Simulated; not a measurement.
CsCaF₃ (Pm-3m) from a database structure was relaxed with 4 functionals, cell and atoms free, the symmetry of the start kept (meshes: PBE 6×6×6, r2SCAN 6×6×6, PBEsol 6×6×6, LDA 6×6×6). No spin polarisation and no zero-point or thermal motion.

The PBEsol result:
```cif
data_structure
_symmetry_space_group_name_H-M 'Pm-3m'
_symmetry_Int_Tables_number 221
_cell_length_a 4.4938
_cell_length_b 4.4938
_cell_length_c 4.4938
_cell_angle_alpha 90.000
_cell_angle_beta 90.000
_cell_angle_gamma 90.000
_cell_volume 90.75
loop_
_atom_site_label
_atom_site_type_symbol
_atom_site_symmetry_multiplicity
_atom_site_Wyckoff_symbol
_atom_site_fract_x
_atom_site_fract_y
_atom_site_fract_z
_atom_site_occupancy
Cs1 Cs 1 a 0.00000 0.00000 0.00000 1
Ca1 Ca 1 b 0.50000 0.50000 0.50000 1
F1 F 3 c 0.00000 0.50000 0.50000 1
```

The symmetry is Pm-3m (No. 221, cubic); conventional cell a = 4.494 Å, 18.15 Å³ an atom. Cs is surrounded by 12 F at 3.18 Å; Ca is surrounded by 6 F at 2.25 Å; F is surrounded by 2 Ca at 2.25 Å and 4 Cs at 3.18 Å.

Problem. Order the functionals by the relaxed volume, smallest first.
A. r2SCAN
B. LDA
C. PBE
D. PBEsol

Solution. B (17.13 Å³/atom), D (18.15 Å³/atom), A (18.42 Å³/atom), C (19.20 Å³/atom).

Problem. What lattice does r2SCAN give?

Solution. a = 4.516 Å; the volume differs by +1.5 % from PBEsol's. Cs has 12 F at 3.19 Å; Ca has 6 F at 2.26 Å; F has 2 Ca at 2.26 Å and 4 Cs at 3.19 Å.

Problem. How does the cell change with PBE?

Solution. a = 4.579 Å; the volume differs by +5.8 % from PBEsol's. Around Cs lie 12 F at 3.24 Å; around Ca lie 6 F at 2.29 Å; around F lie 2 Ca at 2.29 Å and 4 Cs at 3.24 Å.

Problem. Held at the r2SCAN cell, what mean stress do LDA and PBE find, and does its sign point to their own minimum?

Solution. Yes. LDA -3.96 GPa, and its relaxed volume is -7.0 % from r2SCAN's; PBE +2.19 GPa, and its relaxed volume is +4.2 % from r2SCAN's. Compression counts positive, so a positive stress asks for a larger cell.

Wall time of the runs with 5 atoms in the input: LDA single point, 1.7 s; PBE band structure, 2.9 s; PBEsol relaxation, 6.5 s; LDA relaxation, 6.6 s; PBE relaxation, 6.7 s; r2SCAN relaxation, 12 s. They ran on 2 threads of AMD EPYC 7R13 (Zen 3). Launch command: `dft run input.yaml --threads 2 --pin off --max-ram 29491MiB --backend cpu --events-out ev --progress --plain --runs-dir out`. Each time covers all that its run computed. The hosts were shared, so the times are rough. The program was a development build.
